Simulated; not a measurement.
Runs of the program on SnS2 (Berndtite-2T). Symmetry: P-3m1, No. 164, trigonal system. Conventional cell: a = 3.639 Å, b = 3.639 Å, c = 5.868 Å, α = 90.00°, β = 90.00°, γ = 120.00°. Around Sn (site symmetry -3m) lie 6 S at 2.56 Å. S (site symmetry 3m) has 3 Sn at 2.56 Å as nearest neighbours.

| cell | gap on the mesh (eV) | pressure (GPa) |
| --- | --- | --- |
| relaxed to 5 GPa | (a) | 5.0 |
| relaxed | 1.46 | 0.0 |
| relaxed to 10 GPa | 0.62 | 10.0 |
| relaxed to 20 GPa | - | 20.0 |
| relaxed to 30 GPa | - | 30.0 |

Alike in all rows: task relaxation of cell and atoms; level PBEsol; potentials or basis all-electron LAPW, scalar-relativistic; no spin polarisation; k mesh 8 × 8 × 5; smearing fermi-dirac 0.05 eV; basis error allowed 0.002 eV/atom.

Q: Fill in the values left out.

A: (a) 0.91.

Caveats: this functional lacks dispersion, which binds the layers, so the pressure and a relaxed spacing across them are unreliable; spin-orbit coupling is left out, which moves the levels of the heavy elements (some runs); an odd mesh through Γ misses points on the zone boundary, where band edges often lie (some runs).

A k mesh can miss the band edges, and the runs leave out spin-orbit coupling on Sn.

Cost: 5 timed runs behind this (PBEsol cell relaxation; inputs of 3 atoms) took 41 to 59 s of wall time each (median 45 s), on 2 threads of AMD EPYC 7R43 (Zen 3). Launch command: `dft run input.yaml --threads 2 --pin off --max-ram 8192MiB --backend cpu --events-out ev --progress --plain --runs-dir out`. The hosts were shared, so the times are rough. The program was a development build.
